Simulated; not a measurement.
**From the elastic tensor of YPt$_{3}$ at 6 GPa (stress–strain coefficients) to moduli and sound speeds**

Computed with DFT PBEsol, scalar-relativistic, plane waves, PAW. Settings: 420 eV plane-wave cutoff, Γ-centred 10×10×10 mesh, Fermi-Dirac smearing of 0.15 eV. No spin polarisation.

The structure is cubic, space group Pm-3m (No. 221). Conventional cell: a = 4.026 Å, b = 4.026 Å, c = 4.026 Å, α = 90.00°, β = 90.00°, γ = 90.00°. Y (site symmetry m-3m) is surrounded by 12 Pt at 2.85 Å. Around Pt (site symmetry 4/mmm) lie 4 Y at 2.85 Å and 8 Pt at 2.85 Å.

In a metal, frequencies and elastic constants depend on the k mesh and the smearing, soft modes and shear constants most. Spin–orbit coupling is left out, which can shift energies with elements as heavy as these. Other phases may be more stable at this pressure.

Relaxed-ion constants (GPa, on the Cartesian axes of the calculation):
```
322.5 176.1 176.1   0.0   0.0   0.0
176.1 322.5 176.1   0.0   0.0   0.0
176.1 176.1 322.5   0.0   0.0   0.0
  0.0   0.0   0.0 120.8   0.0   0.0
  0.0   0.0   0.0   0.0 120.8   0.0
  0.0   0.0   0.0   0.0   0.0 120.8
```

Density 17.160 g/cm³; 4 atoms in 65.24 Å³.

The values that follow are for a polycrystal of randomly turned grains, by Hill's mean where one number stands.

With S = C⁻¹: B_V = (C11+C22+C33+2(C12+C13+C23))/9, G_V = (C11+C22+C33−C12−C13−C23+3(C44+C55+C66))/15, 1/B_R = S11+S22+S33+2(S12+S13+S23), 15/G_R = 4(S11+S22+S33−S12−S13−S23)+3(S44+S55+S66); Hill is their mean. Then v_l = √((B+4G/3)/ρ), v_t = √(G/ρ), v_m = [(2/v_t³+1/v_l³)/3]^(−1/3) and Θ = (ħ/k_B)·v_m·(6π²n/V)^(1/3) for n atoms in the volume V; E = 9BG/(3B+G), ν = (3B−2G)/(2(3B+G)) and A^U = 5G_V/G_R + B_V/B_R − 6.

```json
{"Bulk modulus, Voigt / Reuss / Hill": "224.9 / 224.9 / 224.9 GPa", "Shear modulus, Voigt / Reuss / Hill": "101.8 / 95.9 / 98.8 GPa", "Young's modulus": "259 GPa", "Poisson ratio": "0.308", "Pugh ratio B/G": "2.28", "Universal anisotropy index": "0.31", "Longitudinal and transverse sound speeds": "4559 and 2400 m/s", "Debye temperature from the mean sound speed": "315 K"}
```

Cost: 1 run of about 1.3 core-minutes, on Arm Neoverse V2 (shared hosts).